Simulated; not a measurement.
**EuGa2, one cell by several methods**

```
Eu Ga
1.0
     4.34500    0.00000    0.00000
    -2.17250    3.76288    0.00000
     0.00000    0.00000    4.52000
Eu Ga
1 2
Direct
  0.00000 0.00000 0.00000
  0.33333 0.66667 0.50000
  0.66667 0.33333 0.50000
```

Atom numbers follow the list: Eu1, Ga2, Ga3.

The cell is COD entry 1524294, as deposited and not checked against the literature; nothing was relaxed.

Where the f shell is localised, expect the real compound to differ from this run without U.

The magnetic state is the one reached from the start moments; no search over orders was made, so it needn't be the ground state.

No spin–orbit coupling, which matters for the heavy atoms here.

Levels of theory: DFT, PBE, PAW with the program's default frozen-core files, scalar-relativistic; DFT, PBE, all-electron PAW with datasets made for the crystal, scalar-relativistic; DFT, PBE, all-electron LAPW, scalar-relativistic.

For PAW: a Γ-centred 11×11×9 k mesh, Fermi–Dirac smearing of 0.05 eV, cutoff 420 eV, spin-polarised from start moments Eu1 7 μB. The crystal-made all-electron datasets (AE datasets) take a cutoff of 280 eV at this cell. LAPW targets a basis error of 0.5 meV/atom. The runs share mesh, smearing and spin set-up. Plane-wave (PAW) pressures include the program's estimate of the Pulay term.

Stress and pressure are positive in compression.

Levels count from the Fermi level.

| quantity | PAW | AE datasets | LAPW |
| --- | --- | --- | --- |
| pressure (GPa) | -1.17 | -1.09 | -1.10 |
| moment of the cell (μB) | 6.960 | 6.961 | 6.961 |
| highest filled spin-up level at A (eV) | -0.240 | -0.242 | -0.242 |
| lowest empty spin-up level at A (eV) | 1.200 | 1.197 | 1.197 |
| highest filled spin-up level at H (eV) | -0.241 | -0.242 | -0.242 |
| lowest empty spin-up level at H (eV) | 2.986 | 2.992 | 2.992 |
| highest filled spin-up level at Γ (eV) | -0.240 | -0.242 | -0.242 |
| lowest empty spin-up level at Γ (eV) | 0.064 | 0.070 | 0.070 |

PAW's pressure differs from the LAPW value by -0.07 GPa.

Cost: 3 timed runs behind this (inputs of 3 atoms) took 56 s to 4.1 min of wall time each, on one thread (processor not recorded). The program was a development build.
